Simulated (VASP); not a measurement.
# RuPbO3 in VASP: convergence with ENCUT

Input of the first run (ENCUT 400 eV); the others differ in this setting and in those tied to it:

INCAR

```
ALGO = Normal
EDIFF = 1E-7
ENCUT = 400
ISIF = 2
ISMEAR = 0
LASPH = True
LCHARG = False
LREAL = False
LWAVE = False
NBANDS = 31
NELM = 80
PREC = Accurate
SIGMA = 0.02
```

The input KPOINTS:

```
k-points
0
Gamma
  5 5 5
```

The input POSCAR:

```
RuPbO3
1.0
    4.0001430000      0.0000000000      0.0000000000
    0.0000000000      4.0001430000      0.0000000000
    0.0000000000      0.0000000000      4.0001430000
Pb Ru O
1 1 3
Direct
    0.5001290000      0.5011860000      0.5043560000
   -0.0055970000      0.0008230000      0.0028380000
    0.5028490000      0.0055180000      0.0006610000
    0.0025140000      0.4992330000     -0.0009030000
    0.0040530000     -0.0003700000      0.4976470000
```

Potentials or basis: VASP PAW LDA potentials, release 64 (Pb_d, Ru_pv, O_h).

Run with:

```bash
$ cat potpaw_LDA.64/Pb_d/POTCAR potpaw_LDA.64/Ru_pv/POTCAR potpaw_LDA.64/O_h/POTCAR > POTCAR
$ mpirun -np 1 vasp_std > vasp.out
```

The cell isn't the ideal one: atoms moved at random, drawn with an rms of 0.02 Å.

The cell comes from a database or a generator and needn't be the stable form of this composition.

Hardware: 1 thread of Intel(R) Xeon(R) 6975P-C (Granite Rapids), with other jobs on the host.

Task: The values tried are 400 eV, 500 eV, 600 eV, 700 eV, 800 eV, 900 eV, 1000 eV, 1200 eV, loosest first. From which on does the largest force stay within 0.005 eV/Å of the tightest run that finished?

Result: From 700 eV on.

```csv
ENCUT,"energy less the tightest run, at zero smearing (meV/atom)",largest force (eV/Å),SCF cycles,CPU time (s),peak memory (GiB)
400 eV,556.89,0.545,19,41,0.19
500 eV,198.47,0.492,18,56,0.22
600 eV,53.48,0.412,17,46,0.26
700 eV,13.29,0.385,18,82,0.3
800 eV,1.53,0.385,17,110,0.36
900 eV,0.28,0.384,17,120,0.39
1000 eV,-0.04,0.384,17,160,0.44
1200 eV,0.00,0.384,18,220,0.56
```

Against the tightest run, the energy stays within 1 meV/atom from 900 eV on. The tightest run that finished is the yardstick and may itself not be fully converged.

Spin-orbit coupling is left out, which matters for the levels of Pb.
